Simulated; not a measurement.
# BeCo: which magnetic state does the SCF reach?

Wanted: the lowest electronic state of BeCo in this cell. One SCF may end in a higher state, so several starts are tried. System: BeCo, its deposited structure (space group Pm-3m, primitive cell doubled); the cell holds 4 atoms. Source: COD entry 9008806; the sample's temperature and pressure aren't taken into account.

Program: an electronic-structure code. Level of theory: DFT PBE, PAW, plane waves, scalar-relativistic. These are calculated values, not measurements.

## (1) The starting structure

The structure is cubic, space group Pm-3m (No. 221). Conventional cell: a = 2.606 Å, b = 2.606 Å, c = 2.606 Å, α = 90.00°, β = 90.00°, γ = 90.00°. Be (site symmetry m-3m) is surrounded by 8 Co at 2.26 Å. Co (site symmetry m-3m) is surrounded by 8 Be at 2.26 Å.

Structure file:

```
CELL_PARAMETERS angstrom
-2.60600 0.00000 -2.60600
0.00000 -2.60600 0.00000
-2.60600 0.00000 2.60600
ATOMIC_POSITIONS crystal
Be 0.00000 0.00000 0.00000
Be 0.50000 0.00000 0.50000
Co 0.00000 0.50000 0.50000
Co 0.50000 0.50000 0.00000
```

Labels such as Co4 number the atoms in the order of the input file.

The first starts: parallel moments, plain SCF; opposed moments +-, plain SCF; no spin polarisation; spin on, no moments given (the program may seed its own), plain SCF. Further starts follow from what these give.

A plain SCF has the search for lower states switched off and ends at the first converged state. Ends within 0.2 meV/atom and 0.1 μB count as one state.

The total moment includes the space between the atomic spheres.

## (2) Parallel moments, plain SCF

Contents of input.yaml:

```yaml
crystal:
  lattice:
    - [-2.606, 0.0, -2.606]
    - [0.0, -2.606, 0.0]
    - [-2.606, 0.0, 2.606]
  atoms:
    - { symbol: Be, position: [0.0, 0.0, 0.0] }
    - { symbol: Be, position: [0.5, 0.0, 0.5] }
    - { symbol: Co, position: [0.0, 0.5, 0.5], spin: 3.0 }
    - { symbol: Co, position: [0.5, 0.5, 0.0], spin: 3.0 }
magnetization:
  spin_polarized: true
hamiltonian:
  xc: pbe
  pseudopotentials: { kind: paw }
basis:
  ecutwfc: 420
kpoints:
  mp_grid: { grid: [7, 9, 7] }
scf:
  occupations: { method: fermi_dirac, width: 0.1 }
  lower_state_search: "off"
output:
  forces: true
  stress: true
```

Log, shortened:

```text
[...]
Pseudopotentials: kind: paw
Pseudopotential: Be, paw, valence charge 2, recommended cutoff 420 eV (normal), Be.paw
Pseudopotential: Co, paw, valence charge 17, recommended cutoff 420 eV (normal), Co.paw
Functional definition: PBE
[...]
Crystal: 4 atoms, lattice volume = 35.396 Å³
Basis set: ecut = 420 eV, 697 PW (Γ), exchange–correlation on 50×36×50 points (8 copies of the dense FFT grid, shifted against one another)
Bands: 27, of which v1, the nominal top of the filled ones, is band 19 counted from 1 (18 counted from 0)
Symmetry: 32 space group operations
Space group: Pm-3m (ITA 221), of the structure as read, at distance tolerance 3.3e-5 Å
Magnetic group: BNS 221.92 (UNI 1594), of the structure as read, at distance tolerance 3.3e-5 Å
k-points: 50 of 441
[...]
Starting moments: Σ|m| = 6 μB on 2 of 4 sites
[...]
SCF iter   1: F=—  HF=-10437.864622 eV  |F-HF|=—  |Δ(HF+E_count)|=         —  Δρ=1.56e-1 (↑1.56e-1 ↓8.43e-2)  dr2=1.41e0  dr2_m=4.62e0  M=3.105 μB ∫|m|=3.632 μB  β_m=0.30  ethr=3.10e-3  ⟨swp⟩=5.5  Hψ=11076  notcnv=0
[...]
spin=Collinear: Kerker preconditioning applied to the charge; magnetization (m = ρ↑ − ρ↓) channel mixes plain (no charge-response kernel on spin).
spin-set hold released at iteration 1 (the charge has settled, or the pull on large starting moments outlasts its swing): the magnetisation degrees of freedom join the quasi-Newton model from the next iteration; the mixer history was flushed
[...]
SCF iter  12: F=-10439.080854 eV  HF=-10439.080854 eV  |F-HF|=8.45e-9  |Δ(HF+E_count)|=   2.41e-8  Δρ=5.33e-6 (↑5.33e-6 ↓1.97e-6)  dr2=9.33e-9  dr2_m=1.64e-9  M=0.702 μB ∫|m|=0.815 μB  ethr=1.58e-10  ⟨swp⟩=2.0  Hψ=7789  notcnv=0
[...]
SCF converged after 12 iterations
Magnetization: 0.7024 μB (19.3512 up, 18.6488 down)
Absolute magnetization: 0.8149 μB (∫|ρ↑−ρ↓|, with the PAW one-centre terms)
Spin contamination: 0.0063 ħ² per cell (⟨S²⟩ above its minimum at these occupations)
Per-site moments (μB) at R_I (Å): [(-0.017161305632227352, 0.9309556584331771), (-0.017161305632227394, 0.9309556584331771), (0.37089698896852946, 0.9309556584331771), (0.37089698896852946, 0.9309556584331771)]
Free energy (F): -10439.080854 eV
[...]
E sigma→0 (E₀):  -10439.015916 eV
Entropy (-TS):   -0.129877 eV (-32.469 meV/atom)
Fermi energy:    14.431851 eV
[...]
--- Forces (eV/Å), atoms counted from 1 ---
  atom   1  Be     0.00000000     0.00000000    -0.00000000
  atom   2  Be     0.00000000     0.00000000    -0.00000000
  atom   3  Co    -0.00000000     0.00000000     0.00000000
  atom   4  Co    -0.00000000     0.00000000     0.00000000
[...]
--- Stress (GPa, compression-positive) ---
       -2.667022      -0.000000      -0.000000
        0.000000      -2.692436      -0.000000
        0.000000       0.000000      -2.667022
  P = ⅓ Tr σ = -2.6755 GPa (-26.755 kbar)
```

Wall time 4.2 s (2 threads of an Arm CPU, shared host); peak memory 0.35 GiB.

The state reached is ferromagnetic, site moments Co3 0.37, Co4 0.37 μB, total 0.70 μB per cell, no gap on the k-mesh.

## (3) Opposed moments +-, plain SCF

Edit input.yaml of step 2 so:

```diff
@@ -9,3 +9,3 @@
     - { symbol: Co, position: [0.0, 0.5, 0.5], spin: 3.0 }
-    - { symbol: Co, position: [0.5, 0.5, 0.0], spin: 3.0 }
+    - { symbol: Co, position: [0.5, 0.5, 0.0], spin: -3.0 }
 magnetization:
```

Log, shortened:

```text
[... 12 lines as in an earlier run ...]
Symmetry: 16 space group operations
Space group: P4/mmm (ITA 123), of the structure as read, at distance tolerance 3.3e-5 Å
Magnetic group: BNS 123.349 (UNI 1009), of the structure as read, at distance tolerance 3.3e-5 Å
[... 7 lines as in an earlier run ...]
Starting moments: Σ|m| = 6 μB on 2 of 4 sites
Starting magnetic order: antiferromagnet; a translation exchanges its spin sublattices: spin-degenerate at every k-point
[... 2 lines as in an earlier run ...]
the translation (0.5, 0, 0.5) carries every atom to within crystal.symmetry.tolerance of an atom of its element with the starting moment reversed, but both spin channels are solved: the dense FFT box has an odd point count along it
SCF iter   1: F=—  HF=-10437.955438 eV  |F-HF|=—  |Δ(HF+E_count)|=         —  Δρ=1.24e-1 (↑1.24e-1 ↓1.24e-1)  dr2=1.60e0  dr2_m=4.44e0  M=0.000 μB ∫|m|=3.603 μB  β_m=0.30  ethr=3.10e-3  ⟨swp⟩=5.3  Hψ=11146  notcnv=0  defer=26
[...]
[... 2 lines as in an earlier run ...]
[...]
WARN: the starting moments were not kept: the SCF closed with an absolute magnetisation of 2.1e-5 μB, where they sum to 6 μB in size (2 sites). That is at most 0.1 of that sum. Measured as dr2_m measures the in/out step, that magnetisation stands 5.5e-10 eV from none, at or under the [...]
SCF converged after 20 iterations
Magnetization: 0.0000 μB (19.0000 up, 19.0000 down)
Absolute magnetization: 0.0000 μB (∫|ρ↑−ρ↓|, with the PAW one-centre terms)
Spin contamination: 0.0000 ħ² per cell (⟨S²⟩ above its minimum at these occupations)
Per-site moments (μB) at R_I (Å): [(-3.8062692949054364e-7, 0.9309556584331771), (-3.806269294917699e-7, 0.9309556584331771), (1.0155325546413584e-5, 0.9309556584331771), (9.72701947126295e-6, 0.9309556584331771)]
Free energy (F): -10439.074170 eV
[...]
E sigma→0 (E₀):  -10439.000652 eV
Entropy (-TS):   -0.147035 eV (-36.759 meV/atom)
Fermi energy:    14.385038 eV
[...]
--- Forces (eV/Å), atoms counted from 1 ---
  atom   1  Be     0.00000000     0.00000000     0.00000000
  atom   2  Be     0.00000000     0.00000000     0.00000000
  atom   3  Co    -0.00000000     0.00000000     0.00000000
  atom   4  Co    -0.00000000     0.00000000     0.00000000
[...]
--- Stress (GPa, compression-positive) ---
       -3.000274       0.000000       0.000000
       -0.000000      -2.956078       0.000000
        0.000000      -0.000000      -3.000274
  P = ⅓ Tr σ = -2.9855 GPa (-29.855 kbar)
```

Caution: the run may have ended on a state that is not the lowest.

Run time: 5.2 s. Hardware: 2 threads of an Arm CPU, shared host; peak memory 0.36 GiB.

The state reached is non-magnetic, no gap on the k-mesh. It lies 1.7 meV/atom above the lowest state so far (step 2). The program's check reads this end as a saddle point, not a minimum.

## (4) No spin polarisation

Edit input.yaml of step 3 so:

```diff
@@ -8,6 +8,4 @@
     - { symbol: Be, position: [0.5, 0.0, 0.5] }
-    - { symbol: Co, position: [0.0, 0.5, 0.5], spin: 3.0 }
-    - { symbol: Co, position: [0.5, 0.5, 0.0], spin: -3.0 }
-magnetization:
-  spin_polarized: true
+    - { symbol: Co, position: [0.0, 0.5, 0.5] }
+    - { symbol: Co, position: [0.5, 0.5, 0.0] }
 hamiltonian:
```

Log, shortened:

```text
[... 11 lines as in an earlier run ...]
Bands: 23, of which v1, the nominal top of the filled ones, is band 19 counted from 1 (18 counted from 0)
[... 8 lines as in an earlier run ...]
[...]
[... 2 lines as in an earlier run ...]
SCF iter   1: F=—  HF=-10439.074270 eV  |F-HF|=—  |Δ(HF+E_count)|=         —  Δρ=3.56e-3  dr2=1.53e-3  ethr=1.77e-3  ⟨swp⟩=5.1  Hψ=4410  notcnv=0
[...]
SCF iter   6: F=-10439.074170 eV  HF=-10439.074170 eV  |F-HF|=6.15e-9  |Δ(HF+E_count)|=   3.39e-8  Δρ=1.40e-5  dr2=2.37e-8  ethr=2.63e-10  ⟨swp⟩=4.0  Hψ=4062  notcnv=0
[...]
SCF converged after 6 iterations
Free energy (F): -10439.074170 eV
[...]
E sigma→0 (E₀):  -10439.000652 eV
Entropy (-TS):   -0.147035 eV (-36.759 meV/atom)
Fermi energy:    14.385030 eV
[... 26 lines left out: energy terms, forces, stress ...]
```

Run time: 1.2 s. Hardware: 2 threads of an Arm CPU, shared host; peak memory 0.32 GiB.

This is the state of step 3 again (non-magnetic), after 6 iterations.

## (5) Spin on, no moments given (the program may seed its own), plain SCF

Edit input.yaml of step 4 so:

```diff
@@ -23 +23,3 @@
   stress: true
+magnetization:
+  spin_polarized: true
```

Log, shortened:

```text
band count auto-derived: 26 (N_el = 38.0; filled up to band 19; 23 by the electrons, moments and atoms)
[... 11 lines as in an earlier run ...]
Bands: 26, of which v1, the nominal top of the filled ones, is band 19 counted from 1 (18 counted from 0)
[... 8 lines as in an earlier run ...]
[...]
[... 2 lines as in an earlier run ...]
[...]
SCF iter   1: F=—  HF=-10436.193092 eV  |F-HF|=—  |Δ(HF+E_count)|=         —  Δρ=2.31e-1 (↑1.64e-1 ↓2.31e-1)  dr2=1.31e0  dr2_m=1.26e1  M=3.975 μB ∫|m|=3.975 μB  ethr=1.57e-3  ⟨swp⟩=1.3  Hψ=6852  notcnv=0
[...]
[... 1 line as in an earlier run ...]
[...]
SCF iter  13: F=-10439.080854 eV  HF=-10439.080854 eV  |F-HF|=3.64e-12  |Δ(HF+E_count)|=  9.79e-10  Δρ=4.11e-7 (↑3.64e-7 ↓4.11e-7)  dr2=1.69e-11  dr2_m=3.69e-11  M=0.702 μB ∫|m|=0.815 μB  ethr=2.75e-12  ⟨swp⟩=1.0  Hψ=6881  notcnv=0
[...]
SCF converged after 13 iterations
Magnetization: 0.7025 μB (19.3512 up, 18.6488 down)
Absolute magnetization: 0.8150 μB (∫|ρ↑−ρ↓|, with the PAW one-centre terms)
Spin contamination: 0.0063 ħ² per cell (⟨S²⟩ above its minimum at these occupations)
Per-site moments (μB) at R_I (Å): [(-0.017165480154843524, 0.9309556584331771), (-0.017165480154843534, 0.9309556584331771), (0.3709547719001751, 0.9309556584331771), (0.37095477190017484, 0.9309556584331771)]
Free energy (F): -10439.080854 eV
[...]
E sigma→0 (E₀):  -10439.015917 eV
Entropy (-TS):   -0.129874 eV (-32.469 meV/atom)
Fermi energy:    14.431908 eV
[... 26 lines left out: energy terms, forces, stress ...]
```

Run time: 4.5 s. Hardware: 2 threads of an Arm CPU, shared host; peak memory 0.34 GiB.

Nothing new: the 13 iterations lead to the state found in step 2 (ferromagnetic).

(Part 1 of 2 ends here.)
